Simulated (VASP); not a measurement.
## CsAu: relaxation of cell and atoms with PBE

The system is CsAu.

```xyz
2
Lattice="4.2580 0.0000 0.0000 0.0000 4.2580 0.0000 0.0000 0.0000 4.2580" Properties=species:S:1:pos:R:3 pbc="T T T"
Cs    2.1290    2.1290    2.1290
Au    0.0000    0.0000    0.0000
```

```yaml
Program: VASP 6.6.1
Task: relaxation of cell and atoms
Functional: PBE
Potentials_or_basis: VASP PAW PBE potentials, release 64 (Cs_sv, Au)
Cutoff: 600 eV
k_mesh: 6 × 6 × 6
Occupations: gaussian, width 0.02 eV
Spin: no spin polarisation
Dipole_correction: no
Further_INCAR_settings: ALGO = Normal; EDIFF = 1e-06; IBRION = 2; EDIFFG = -0.005; NSW = 100; ISIF = 3
```

| Item | Value |
| --- | --- |
| Relaxed volume | 41.98 Å³/atom |
| Relaxed cell | a = 4.379 Å, b = 4.379 Å, c = 4.379 Å, α = 90.00°, β = 90.00°, γ = 90.00° |
| Space group after relaxing (to 0.05 Å) | Pm-3m (No. 221) |
| Energy gained by relaxing | 10.2 meV/atom |
| Ionic steps | 4 |
| Pressure after relaxing | 0.0 GPa |
| Band gap on the k mesh | 1.07 eV, indirect (least direct gap 1.78 eV) |

Step by step:
| step | energy change (eV) | largest force (eV/Å) | pressure (GPa) | volume (Å³) |
| --- | --- | --- | --- | --- |
| 1 | 0.0000 | 0.0000 | 1.06 | 77.20 |
| 2 | -0.0143 | 0.0000 | 0.54 | 80.09 |
| 3 | -0.0200 | 0.0000 | -0.12 | 84.85 |
| 4 | -0.0204 | 0.0000 | -0.01 | 83.96 |

Final structure:
```
Cs Au
1.0
     4.37881    0.00000    0.00000
     0.00000    4.37881    0.00000
     0.00000    0.00000    4.37881
Cs Au
1 1
Direct
  0.50000 0.50000 0.50000
  0.00000 0.00000 0.00000
```

Levels at points of the mesh, in eV from the valence-band top:
```csv
k point,band 8,band 9,band 10,band 11,band 12,band 13
"(0.00, 0.00, 0.00)",-1.93,-1.93,-1.93,4.04,4.04,6.34
"(0.50, 0.00, 0.00)",-1.93,-1.90,-0.91,1.07,4.09,4.48
"(0.50, 0.50, 0.00)",-2.07,-1.74,-1.05,3.46,3.46,4.38
"(0.50, 0.50, 0.50)",-1.73,-1.73,0.00,1.78,1.78,1.78
```

Run time: 30 s on 1 thread of Intel(R) Xeon(R) 6975P-C (Granite Rapids), on a shared host, peak memory 0.22 GiB.

Caveat: spin-orbit coupling is left out, which moves the levels of the heavy elements. PBE usually gives volumes a little too large and moduli too small.
